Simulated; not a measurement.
# Calculated ¹⁷O NMR of the central transition for LaYO3

Cell: a Materials Project structure (computed, not necessarily an observed phase), taken as it stands.

```cif
data_LaYO3
_symmetry_space_group_name_H-M 'Pnma'
_symmetry_Int_Tables_number 62
_cell_length_a 6.1236
_cell_length_b 8.6109
_cell_length_c 5.9159
_cell_angle_alpha 90.000
_cell_angle_beta 90.000
_cell_angle_gamma 90.000
loop_
_atom_site_label
_atom_site_type_symbol
_atom_site_symmetry_multiplicity
_atom_site_Wyckoff_symbol
_atom_site_fract_x
_atom_site_fract_y
_atom_site_fract_z
La La 4 c 0.4523 0.2500 0.9841
Y Y 4 a 0.0000 0.0000 0.0000
O9 O 8 d 0.1930 0.0709 0.6911
O17 O 4 c 0.0627 0.2500 0.1327
```

One atom of each set is listed.

Level of theory: DFT, PBE, plane waves and PAW, scalar-relativistic, 420 eV cutoff, Γ-centred 4×3×4 k-points, Fermi–Dirac smearing 0.02 eV.

¹⁷O has I = 5/2 and Q = -25.58 mb (Pyykkö 2018); at 11.7 T its Larmor frequency is ν₀ = 67.6 MHz. Only the quadrupole interaction is simulated: positions count from each site's isotropic chemical shift, and J coupling is left out, as are shift anisotropy and dipolar coupling, which fast spinning averages.

(1) What does the ¹⁷O spectrum (fast magic-angle spinning) show for each site?

Answers

(1) 

| site | first shell | C_Q (MHz) | η | P_Q (MHz) | δ_QIS (ppm) | breadth (kHz) |
| --- | --- | --- | --- | --- | --- | --- |
| O9 | 2 Y at 2.26–2.28 Å, 1 La at 2.37 Å; also 2 La at 2.81–3.15 Å | -1.51 | 0.15 | 1.52 | -3.03 | 0.457 |
| O17 | 2 Y at 2.32 Å, 2 La at 2.37–2.54 Å | 0.280 | 0.82 | 0.310 | -0.126 | 0.0193 |

δ_QIS = −(ν_Q²/30ν₀²)[I(I+1) − 3/4](1 + η²/3) × 10⁶ ppm with ν_Q = 3|C_Q|/[2I(2I−1)]; it falls as 1/B₀² in ppm, and the breadth as 1/B₀ in kHz.

At O9 V_zz stands upright on the plane through its three neighbours (within 8°).

Without spin–orbit coupling (the program notes it for La and Y) the gradients can shift by some per cent, and by up to a factor of two, as the program warns.

Hardware: 1 thread of Intel Xeon Platinum 8488C (Sapphire Rapids) (x86_64; 64 cores open to the job, memory cap 2.5 GiB, no GPU), a shared host with a load of 0.6 a core. Wall time 63 s, CPU time 62 s, peak memory 0.99 GiB.
